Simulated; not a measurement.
The calculation used DFT, PBE, PAW with the program's default frozen-core files, scalar-relativistic.

Fixed geometries (conventional cell, sites, source; prototypes and MP cells may be hypothetical) and settings:

VPbO3: P4mm, a = 3.80 Å, b = 3.80 Å, c = 4.67 Å, α = 90.00°, β = 90.00°, γ = 90.00°; V 1a (0.000 0.000 0.000), Pb 1b (0.500 0.500 0.571), O 2c (0.500 0.000 0.881), O 1a (0.000 0.000 0.358); COD 4000425, measured; 9×9×8 k mesh, smearing 0.05 eV, cell moment 1.0 μB from parallel starts
CoO: F-43m, a = 4.50 Å, b = 4.50 Å, c = 4.50 Å, α = 90.00°, β = 90.00°, γ = 90.00°; Co 4a (0.000 0.000 0.000), O 4d (0.250 0.250 0.750); zincblende type, relaxed by us; 13×13×13 k mesh, smearing 0.05 eV, cell moment 2.8 μB from parallel starts
MgO: F-43m, a = 4.61 Å, b = 4.61 Å, c = 4.61 Å, α = 90.00°, β = 90.00°, γ = 90.00°; Mg 4a (0.000 0.000 0.000), O 4d (0.250 0.250 0.750); zincblende type, relaxed by us; 13×13×13 k mesh, smearing 0.08 eV, no spin
FeAgO2: R-3m, a = 3.04 Å, b = 3.04 Å, c = 18.59 Å, α = 90.00°, β = 90.00°, γ = 120.00°; Fe 3b (0.667 0.333 0.833), Ag 3a (0.000 0.000 0.000), O 6c (0.333 0.667 0.778); COD 4331398, reported; 13×13×13 k mesh, smearing 0.05 eV, cell moment 4.7 μB from parallel starts
CuO: F-43m, a = 4.52 Å, b = 4.52 Å, c = 4.52 Å, α = 90.00°, β = 90.00°, γ = 90.00°; Cu 4a (0.000 0.000 0.000), O 4d (0.250 0.250 0.750); zincblende type, relaxed by us; 16×16×16 k mesh, smearing 0.05 eV, no spin

Semilocal functionals give too small gaps and can close them; gaps under 0.4 eV may also close off the mesh.

Spin–orbit coupling is left out, though it moves levels of the heavy atoms by tenths of an eV or more.

Task: Order by the Bader charge on O, lowest value first.
A. MgO (F-43m)
B. VPbO3 (P4mm, site c)
C. FeAgO2 (R-3m)
D. CoO (F-43m)
E. CuO (F-43m)

Result: A (-1.70 e), B (-1.18 e), D (-1.14 e), C (-1.10 e), E (-1.02 e).

Timing: 5 timed runs behind this (inputs of 2 to 5 atoms) took 11 to 85 s of wall time each (median 32 s), on 1 to 2 threads of AMD EPYC 7R43 (Zen 3) or Arm Neoverse V2 (where recorded). Launch command of the longest: `dft run input.yaml --threads 1 --pin off --max-ram 6144MiB --backend cpu --events-out ev --progress --plain --runs-dir out`. Some hosts were shared with other jobs. The program was a development build.
